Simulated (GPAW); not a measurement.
CaC2:

```
CELL_PARAMETERS angstrom
-1.93430 1.93430 3.20211
1.93430 -1.93430 3.20211
1.93430 1.93430 -3.20211
ATOMIC_POSITIONS crystal
Ca 0.00000 0.00000 0.00000
C 0.40211 0.40211 0.00000
C 0.59789 0.59789 0.00000
```

The cell comes from a database or a generator and needn't be the stable form of this composition.

| Property | Result |
| --- | --- |
| Program | GPAW 26.7.0 |
| Task | relaxation of cell and atoms |
| Functional | PBEsol |
| Dispersion | D3 |
| Potentials or basis | PAW data sets generated in the run's folder for this functional |
| Cutoff | 800 eV |
| Basis | pw |
| k mesh | 6 × 6 × 6 |
| Occupations | fermi-dirac, width 0.05 eV |
| Spin | no spin polarisation |

At the start: pressure -1.9 GPa; volume 15.97 Å³/atom.

Task: How do energy, volume and symmetry change on relaxing?

Result: Over 12 steps the energy falls by 6.3 meV/atom and the volume is 15.22 Å³/atom (-4.7 %); space group I4/mmm (No. 139, to 0.05 Å).

Step by step:
```
step  energy change (eV)  largest force (eV/Å)  pressure (GPa)  volume (Å³)
   1              0.0000                0.6476           -1.91        47.92
   2             -0.0009                0.7282           -3.48        47.79
   3             -0.0068                0.1197           -2.51        47.63
   4             -0.0113                0.2409           -1.56        47.22
   5             -0.0163                0.3999           -0.26        46.39
   6             -0.0177                0.1894            0.16        45.90
   7             -0.0181                0.0097            0.05        45.80
   8             -0.0183                0.0724           -0.06        45.77
   9             -0.0186                0.1347           -0.16        45.74
  10             -0.0188                0.1151           -0.15        45.70
  11             -0.0189                0.0419           -0.06        45.67
  12             -0.0189                0.0053           -0.01        45.67
```

Final structure:
```
Ca C
1.0
    -1.89856    1.89856    3.16738
     1.89856   -1.89856    3.16738
     1.89856    1.89856   -3.16738
Ca C
1 2
Direct
  0.00000 0.00000 0.00000
  0.40054 0.40054 0.00000
  0.59946 0.59946 0.00000
```

Caveat: the real-space grid changes only in steps as the cell moves.

Time and hardware: a run of the PBEsol+D3 cell relaxation behind this (3 atoms in its input) needed 3.8 min (wall time) on one thread of Arm Neoverse V2. The host was shared, so the time is rough.
